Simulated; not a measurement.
A first try at a convergence test of the k-point mesh of Pt, space group Im-3m, using the program, Python API.

Script `kconv_pt.py`:
```python
"""Convergence of Pt with the k-point mesh."""

import csv

import dft as az

lattice = az.Lattice.of(
    (-1.58422, 1.58422, 1.58422),
    (1.58422, -1.58422, 1.58422),
    (1.58422, 1.58422, -1.58422),
)
sites = [
    ("Pt", (0.0, 0.0, 0.0)),
]
structure = az.Crystal(lattice=lattice)
for symbol, position in sites:
    structure = structure.atom(symbol, position)

model = structure.calculation().functional("pbesol").basis(420).occupations("methfessel_paxton", width=0.05)

rows = []
for value in [(3, 3, 3), (5, 5, 5), (6, 6, 6), (8, 8, 8), (10, 10, 10), (12, 12, 12)]:
    report = model.kpoints(mesh=value).report
    rows.append((value, report["free_energy_ev"] / len(report["lattice"]["sites"]), report["n_iterations"], report["n_kpoints"]))

with open("kconv.csv", "w", newline="") as handle:
    writer = csv.writer(handle)
    writer.writerow(["mesh", "F/atom (eV)", "iterations", "k-points"])
    writer.writerows([round(v, 5) if isinstance(v, float) else v for v in row] for row in rows)

# differences from the last row
for row in rows[:-1]:
    shift = 1000 * (row[1] - rows[-1][1])
    print(f"{row[0]}: {shift:+.2f} meV/atom" + ("  (within 2 meV)" if abs(shift) < 2 else ""))
```

```console
$ python kconv_pt.py
Traceback (most recent call last):
  File "kconv_pt.py", line 23, in <module>
    report = model.kpoints(mesh=value).report
             ^^^^^^^^^^^^^^^^^^^^^^^^^^^^^^^^
AttributeError: 'Calculation' object has no attribute 'report'
$ echo $?
1
```

Why does it end like this?

The fault: the calculation is never run. The correction:

```diff
--- before
+++ after
@@ -22,3 +22,3 @@
 for value in [(3, 3, 3), (5, 5, 5), (6, 6, 6), (8, 8, 8), (10, 10, 10), (12, 12, 12)]:
-    report = model.kpoints(mesh=value).report
+    report = model.kpoints(mesh=value).run(threads=1).report
     rows.append((value, report["free_energy_ev"] / len(report["lattice"]["sites"]), report["n_iterations"], report["n_kpoints"]))
```

The mended script runs so:

`python kconv_pt.py` gives:
```text
(3, 3, 3): +761.28 meV/atom
(5, 5, 5): +171.98 meV/atom
(6, 6, 6): +17.76 meV/atom
(8, 8, 8): +87.05 meV/atom
(10, 10, 10): +9.90 meV/atom
```

It writes `kconv.csv`:
```csv
mesh,F/atom (eV),iterations,k-points
"(3, 3, 3)",-12382.93587,6,4
"(5, 5, 5)",-12383.52516,5,10
"(6, 6, 6)",-12383.67938,5,16
"(8, 8, 8)",-12383.61009,5,29
"(10, 10, 10)",-12383.68724,6,47
"(12, 12, 12)",-12383.69714,5,72
```

Spin-orbit coupling, which matters for elements this heavy, is left out. This isn't the structure that Pt takes at ambient conditions. Shifts are counted from the finest mesh, which is itself no proven limit. Run time: 3.4 s on 1 thread of Intel(R) Xeon(R) Platinum 8259CL CPU @ 2.50GHz (Skylake/Cascade Lake), with other jobs on the host, peak memory 0.35 GiB.
